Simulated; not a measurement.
# TaSe2 (R3m): band structure with r2SCAN

Aim: the band structure of TaSe2 with r2SCAN.

Everything below comes from runs of the program. Logs are shortened: lines on timing, memory, paths and dates and some standing lists are left out, and cuts for length are marked.

## Step 1: The structure

It takes space group R3m (No. 160, trigonal). The conventional cell has a = 3.472 Å, b = 3.472 Å, c = 20.218 Å, α = 90.00°, β = 90.00°, γ = 120.00°. Ta (site symmetry 3m) is surrounded by 6 Se at 2.60 to 2.61 Å. Se (site symmetry 3m) has 3 Ta at 2.61 Å as nearest neighbours. Around Se (site symmetry 3m) lie 3 Ta at 2.60 Å.

Measurements of this composition are mostly on another form, of space group No. 194.

## Step 2: Band structure, r2SCAN

File input.yaml:

```yaml
crystal:
  lattice:
    - [1.7359040624, 1.0022246777, 6.73926787]
    - [-1.7359040624, 1.0022246777, 6.73926787]
    - [0.0, -2.0044493554, 6.73926787]
  atoms:
    - { symbol: Ta, position: [0.99993793, 0.99993793, 0.99993793] }
    - { symbol: Se, position: [0.58417106, 0.58417106, 0.58417106] }
    - { symbol: Se, position: [0.74889101, 0.74889101, 0.74889101] }
hamiltonian:
  xc: r2scan
  pseudopotentials: { kind: paw }
kpoints:
  mp_grid: { grid: [9, 9, 9] }
  band_path:
    path:
      - [[0.0, 0.0, 0.0], [0.5, 0.0, 0.0], [0.5, 0.1814106044, -0.1814106044]]
      - [[0.8185893956, 0.5, 0.1814106044], [0.5, 0.5, 0.5], [0.0, 0.0, 0.0], [0.3407053022, 0.0, -0.3407053022]]
      - [[0.6592946978, 0.3407053022, 0.0], [0.5, 0.5, 0.0], [0.6592946978, 0.6592946978, 0.1814106044], [0.5, 0.5, 0.5]]
      - [[0.5, 0.0, 0.0], [0.8185893956, 0.3407053022, 0.3407053022]]
    npoints: 14
scf:
  occupations: { method: fermi_dirac, width: 0.05 }
  n_extra_bands: 7
output:
  forces: true
  stress: true
  eigenvalues: true
  fatbands: false
```

Potentials or basis: built-in PAW.

Run with:

```console
$ dft run input.yaml --threads 2 --pin off --max-ram 5632MiB --backend cpu --events-out ev --progress --plain --runs-dir out
```

What it wrote:

```text
Warning: RAYON_NUM_THREADS=2 ignored (pool sized by the plan → 2); use --threads N
basis.fft_grid_basis auto: the FFT boxes are laid along the combinations [[1, 0, -1], [0, 1, -1], [0, 0, 1]] of the cell's own vectors, 3.472, 3.472 and 7.031 Å long. The dense box has 27×27×54 points. Along the cell's own vectors, as sized, it would have 54×54×54, 4.00 times as many. Of the 6 symmetry operations that the crystal satisfies within crystal.symmetry.tolerance (time reversal apart; of a slab, those that keep its plane) the dense box along the cell's own vectors carries 6, and the one as laid loses 4 of those. basis.fft_grid_basis: typed keeps the cell's own vectors: state it where this run's energies or levels are differenced outside the engine with another run's, or held beside a run that keeps those vectors.
scf.n_extra_bands = 7 over 23 filled bands (N_el = 45.0): the run solves 30 bands
Engine: dft, aarch64-unknown-linux-gnu
Pseudopotentials: kind: paw
Pseudopotential: Ta, paw, valence charge 13, recommended cutoff 500 eV (meta_gga), Ta.paw
Pseudopotential: Se, paw, valence charge 16, recommended cutoff 500 eV (meta_gga), Se.paw
Functional definition: r2SCAN
  parameter k0 = 0.174
  parameter k1 = 0.065
  parameter a1 = 4.9479
  exchange = r2scan_x(k0 = k0, k1 = k1, a1 = a1)
  correlation = r2scan_c
Crystal: 3 atoms, lattice volume = 70.348 Å³
Basis set: ecut = 500 eV, 1777 PW (Γ), FFT grids on a1−a3, a2−a3, a3, exchange–correlation on 108×108×216 points (64 copies of the dense FFT grid, shifted against one another)
Bands: 30, of which v1, the nominal top of the filled ones, is band 23 counted from 1 (22 counted from 0)
Symmetry: 6 space group operations
Space group: R3m (ITA 160), of the structure as read, at distance tolerance 4.1e-5 Å
k-points: 85 of 729 (time reversal used)
Non-local potential: Ta, projectors of the file, l = 0: 3, l = 1: 2, l = 2: 2, l = 3: 1
Non-local potential: Se, projectors of the file, l = 0: 2, l = 1: 2, l = 2: 3, l = 3: 1
PAW form: soft (Blöchl's): semilocal exchange-correlation on the pseudo side does not see the compensation charge
PAW frozen core: Ta, regenerated for the run's functional (the file was generated under x = pbe(κ = 0.804, μ = 0.2195149727645171), c = pbe(β = 0.06672455060314922))
PAW frozen core: Se, regenerated for the run's functional (the file was generated under x = pbe(κ = 0.804, μ = 0.2195149727645171), c = pbe(β = 0.06672455060314922))
PAW one-centre angular grid: Ta, 590 points (default); XC on 160 Gauss nodes
PAW one-centre angular grid: Se, 590 points (default); XC on 160 Gauss nodes
Initial density: superposition of atomic densities (neutral atoms: chi_scale 0, normalization atom), corrected by the library's trained network
Initial wavefunctions: pseudopotential atomic-orbital guess
Functional: x = r2scan, c = r2scan; τ floored in thin density (d = 2e-4 eV/Å³)
SCF iter   1: F=—  HF=-20903.338509 eV  |F-HF|=—  |Δ(HF+E_count)|=         —  Δρ=7.60e-3  dr2=1.16e-1  dr2_τ=2.34e-2  ethr=1.77e-3  ⟨swp⟩=6.0  Hψ=10887  notcnv=0  defer=1
preconditioner: auto → LDOS  [metal: Δε(μ)=0.016 eV  Ē_g=10.587 eV  σ=0.050 eV  W_gap=0.08  n_scr=22 (ndim 8)  ℏωp=18.3 eV  f_vac=0.105  D(μ)=2.61/eV (n_scr^D=22)  β→1.0]
SCF iter   2: F=—  HF=-20903.370839 eV  |F-HF|=—  |Δ(HF+E_count)|=   3.23e-2  Δρ=3.41e-3  dr2=5.19e-3  dr2_τ=2.20e-3  ethr=2.57e-4  ⟨swp⟩=3.0  Hψ=5340  notcnv=0  defer=201
SCF iter   3: F=—  HF=-20903.372717 eV  |F-HF|=—  |Δ(HF+E_count)|=   1.88e-3  Δρ=1.74e-3  dr2=6.72e-3  dr2_τ=4.43e-5  ethr=1.15e-5  ⟨swp⟩=2.0  Hψ=4613  notcnv=0  defer=201
SCF iter   4: F=—  HF=-20903.371635 eV  |F-HF|=—  |Δ(HF+E_count)|=   1.08e-3  Δρ=5.34e-4  dr2=6.79e-4  dr2_τ=3.93e-6  ethr=1.15e-5  ⟨swp⟩=3.0  Hψ=4212  notcnv=0  defer=201
SCF iter   5: F=—  HF=-20903.371625 eV  |F-HF|=—  |Δ(HF+E_count)|=   1.03e-5  Δρ=1.29e-4  dr2=1.34e-5  dr2_τ=6.15e-7  ethr=1.51e-6  ⟨swp⟩=2.0  Hψ=2839  notcnv=0  defer=201
SCF iter   6: F=—  HF=-20903.371634 eV  |F-HF|=—  |Δ(HF+E_count)|=   8.57e-6  Δρ=5.54e-5  dr2=2.54e-6  dr2_τ=2.76e-8  ethr=2.99e-8  ⟨swp⟩=2.0  Hψ=4191  notcnv=0  defer=201
SCF iter   7: F=—  HF=-20903.371637 eV  |F-HF|=—  |Δ(HF+E_count)|=   2.97e-6  Δρ=1.78e-5  dr2=2.89e-7  dr2_τ=3.88e-8  ethr=5.65e-9  ⟨swp⟩=2.0  Hψ=3220  notcnv=0  defer=201
SCF iter   8: F=-20903.371637 eV  HF=-20903.371637 eV  |F-HF|=1.08e-8  |Δ(HF+E_count)|=   1.16e-7  Δρ=5.01e-6  dr2=1.98e-8  dr2_τ=9.93e-10  ethr=2.22e-10  ⟨swp⟩=10.2  Hψ=11237  notcnv=0
SCF 1 converged in 8 iterations: F = -20903.371637 eV  dr2 = 1.98e-8
NSCF: frozen V_eff on 130 k-points
SCF converged after 8 iterations
Free energy (F): -20903.371637 eV
Harris-Foulkes:  -20903.371637 eV  (|F-HF|=1.08e-8)
Internal energy: -20903.350905 eV  (E = F + TS)
E sigma→0 (E₀):  -20903.361271 eV
Entropy (-TS):   -0.020732 eV (-6.911 meV/atom)
Fermi energy:    9.983287 eV
--- Per-component energies (eV) ---
  E_band       = -958.855928
  E_kinetic    = 604.408786
  E_local      = -6045.590186  (includes V_loc(G=0)·N_el)
  E_nonlocal   = -1176.584680
  E_hartree    = 2888.865525
  E_xc         = -401.493182
  E_vxc        = -433.853961  (∫ρ·V_xc dr)
  E_paw        = -12272.706723  (= ΣΔE_a)
  E_vpaw       = 293.633996  (= ΣTr[D̂ρ^β])
  E_aug_tail   = -0.000326  (compensation charges beyond the density's cutoff)
  E_vtau       = 21.401223  (kinetic-family band-sum trace: ∫τ·v_τ [+ j·A + Jᵃ·Aᵃ] dr)
  E_ewald      = -4495.964298
  E_core_change = -4.285821  (= ΣΔE_core)
  E_smearing   = -0.020732  (= −TS)
  E_closure    = 0.000000  (closes the sum)
  Σ components = -20903.371637   (vs F -20903.371637, Δ=0.00e0)
--- Forces (eV/Å), atoms counted from 1 ---
  atom   1  Ta    -0.00000000     0.00000000    -0.01107132
  atom   2  Se     0.00000000    -0.00000000     0.15928226
  atom   3  Se    -0.00000000     0.00000000    -0.14817294
  max |Σ_I F_I| component: 3.80e-5 eV/Å
--- Stress (GPa, compression-positive) ---
       -0.524577       0.000000       0.000000
        0.000000      -0.524577      -0.000000
        0.000000       0.000000      -1.230102
  P = ⅓ Tr σ = -0.7598 GPa (-7.598 kbar)
--- Band table (eV; the first three rows and the last of 85) ---
  k-point 0: bands = ["-60.1304", "-38.0856", "-38.0856", "-38.0811", "-38.0811", "-38.0648", "-38.0648", "-38.0608", "-38.0608", "-38.0545", "-38.0500", "-25.9624", "-25.8923", "-25.8923", "-4.7878", "-3.3263", "3.8870", "7.8179", "7.8179", "8.8409", "8.8409", "9.3172", "10.4880", "13.1865", "13.1865", "13.4317", "13.4317", "14.5677", "18.0588", "18.6787"]
  k-point 1: bands = ["-60.1294", "-38.0856", "-38.0853", "-38.0811", "-38.0808", "-38.0649", "-38.0649", "-38.0609", "-38.0608", "-38.0543", "-38.0498", "-25.9573", "-25.9162", "-25.8977", "-4.6300", "-3.2683", "4.1019", "7.2731", "7.9527", "8.2134", "8.5622", "9.4087", "10.4563", "12.8974", "13.1643", "13.2830", "13.5100", "15.4603", "18.8434", "19.0050"]
  k-point 2: bands = ["-60.1270", "-38.0855", "-38.0846", "-38.0811", "-38.0801", "-38.0651", "-38.0649", "-38.0612", "-38.0609", "-38.0540", "-38.0495", "-25.9764", "-25.9443", "-25.9116", "-4.2006", "-3.1116", "4.6578", "6.1612", "7.1865", "7.9937", "8.2908", "9.0892", "10.0778", "12.5514", "13.0563", "13.5712", "14.1135", "16.6736", "18.7185", "19.3742"]
  k-point 84: bands = ["-60.1294", "-38.0856", "-38.0853", "-38.0811", "-38.0808", "-38.0649", "-38.0649", "-38.0609", "-38.0608", "-38.0543", "-38.0499", "-25.9573", "-25.9162", "-25.8977", "-4.4884", "-3.4983", "4.8982", "7.2325", "7.2540", "7.9284", "8.5999", "8.7492", "10.9158", "13.0525", "13.1759", "13.3022", "13.5918", "15.9374", "19.0092", "19.6695"]
```

Wall time 25 s (2 threads of Arm Neoverse V2, shared host); peak memory 0.56 GiB.

Results:

```yaml
Free_energy: -20903.3716 eV
Pressure: -0.8 GPa
Largest_force: 0.159 eV/Å
Band_gap_on_the_k_mesh: none (metal or under the smearing width)
```

Forces on the atoms (eV/Å):
```
Ta   0.000  0.000 -0.011
Se   0.000  0.000  0.159
Se   0.000  0.000 -0.148
```

Stress tensor (GPa, compression positive):
```
-0.52  0.00  0.00
 0.00 -0.52  0.00
 0.00  0.00 -1.23
```

Levels at the corners of the path, in eV from the Fermi level:
| point | band 20 | band 21 | band 22 | band 23 | band 24 | band 25 |
| --- | --- | --- | --- | --- | --- | --- |
| Γ | -1.14 | -1.14 | -0.67 | 0.50 | 3.20 | 3.20 |
| L | -2.82 | -1.50 | -1.11 | -0.39 | 3.23 | 3.54 |
| B1 | -3.59 | -2.99 | -1.90 | 0.65 | 2.28 | 3.76 |
| B | -3.59 | -2.99 | -1.90 | 0.65 | 2.28 | 3.76 |
| Z | -2.19 | -1.11 | -1.11 | 1.29 | 3.27 | 3.27 |
| Γ | -1.14 | -1.14 | -0.67 | 0.50 | 3.20 | 3.20 |
| X | -3.60 | -2.96 | -1.92 | 0.67 | 2.26 | 3.76 |
| Q | -3.60 | -2.96 | -1.92 | 0.67 | 2.26 | 3.76 |
| F | -2.74 | -1.96 | -1.26 | -0.32 | 3.20 | 3.60 |
| P1 | -2.75 | -1.86 | -1.23 | -0.33 | 3.20 | 3.62 |
| Z | -2.19 | -1.11 | -1.11 | 1.29 | 3.27 | 3.27 |
| L | -2.82 | -1.50 | -1.11 | -0.39 | 3.23 | 3.54 |
| P | -2.75 | -1.86 | -1.23 | -0.33 | 3.20 | 3.62 |

Caveat: spin-orbit coupling is left out, which moves the levels of the heavy elements; the PAW data sets come from PBE, with cores solved anew for the run's functional, which leaves a small shift of forces and pressure.
